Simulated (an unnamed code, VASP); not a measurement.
**Two plane-wave programs on CdSe**

Contents of INCAR:

```
SYSTEM = CdSe
PREC     = Accurate       ! precision mode
ENCUT    = 520            ! plane-wave cutoff, eV
EDIFF    = 1E-7           ! SCF threshold, eV
ISMEAR   = 0              ! smearing method
SIGMA    = 0.05           ! smearing width, eV
LREAL    = .False.        ! projectors in reciprocal space
LASPH    = .True.         ! aspherical terms in the spheres
NELM     = 100            ! most SCF steps
ALGO     = Fast           ! electronic algorithm
ISIF     = 2              ! what is computed and relaxed
LWAVE    = .False.        ! write WAVECAR
LCHARG   = .False.        ! write CHGCAR
GGA      = PE             ! functional
NBANDS   = 46             ! bands
```

Contents of KPOINTS:

```
Automatic mesh
0
Gamma
  4 4 4
  0 0 0
```

The input POSCAR:

```
CdSe
1.0
    6.1968293460      0.0000000000      0.0000000000
    0.0000000000     -6.1968293460      0.0000000000
    0.0000000000      0.0000000000     -6.1968293460
Cd Se
4 4
Direct
    0.0000000000      0.0000000000      0.0000000000
    0.5000000000      0.5000000000      0.0000000000
    0.5000000000      0.0000000000      0.5000000000
    0.0000000000      0.5000000000      0.5000000000
    0.7500000000      0.7500000000      0.7500000000
    0.2500000000      0.2500000000      0.7500000000
    0.2500000000      0.7500000000      0.2500000000
    0.7500000000      0.2500000000      0.2500000000
```

Input for the unnamed code:

```yaml
crystal:
  lattice:
    - [6.196829346, 0.0, 0.0]
    - [0.0, -6.196829346, 0.0]
    - [0.0, 0.0, -6.196829346]
  atoms:
    - { symbol: Cd, position: [0.0, 0.0, 0.0] }
    - { symbol: Cd, position: [0.5, 0.5, 0.0] }
    - { symbol: Cd, position: [0.5, 0.0, 0.5] }
    - { symbol: Cd, position: [0.0, 0.5, 0.5] }
    - { symbol: Se, position: [0.75, 0.75, 0.75] }
    - { symbol: Se, position: [0.25, 0.25, 0.75] }
    - { symbol: Se, position: [0.25, 0.75, 0.25] }
    - { symbol: Se, position: [0.75, 0.25, 0.25] }
basis:
  ecutwfc: 420
kpoints:
  mp_grid: { grid: [4, 4, 4] }
hamiltonian:
  xc: pbe
scf:
  occupations: { method: gaussian, width: 0.05 }
output:
  forces: true
  stress: true
  eigenvalues: true
  write_density: true
  write_potential: true
  elf: true
  volumetric_format: npy
```

Alike in both runs: task single point; functional PBE; k mesh 4 × 4 × 4; occupations gaussian, width 0.05 eV; no spin polarisation.

|  | VASP | unnamed code |
| --- | --- | --- |
| version | VASP 6.6.1 | unnamed code |
| potentials or method | VASP PAW PBE potentials, release 64 (Cd, Se) | scalar-relativistic, plane waves, PAW |
| plane-wave cutoff (eV) | 520 | 420 |
| valence electrons in the cell | 72 | 144 |

|  | VASP | unnamed code | unnamed code less VASP |
| --- | --- | --- | --- |
| gap on the k mesh at the Fermi level (eV) | 0.49 | 0.49 | +0.001 |
| least direct gap on the mesh (eV) | 0.49 | 0.49 | +0.001 |
| pressure (GPa) | 0.2 | 0.0 | -0.25 |

The functional is the same, so the differences come from potentials, cutoffs and numerics. The two sets of potentials don't hold the same shells in valence.

Run times:

- unnamed code: 21 s of wall time on 1 thread of an Arm Neoverse V2, started by `dft run input.yaml --threads 1 --pin off --max-ram 2560MiB --backend cpu --events-out ev --progress --plain --runs-dir out`.

Each run was timed once on a host shared with other jobs, which can slow it. A run may also have computed things that aren't shown. The unnamed code was a development build. These times show the scale of the cost.
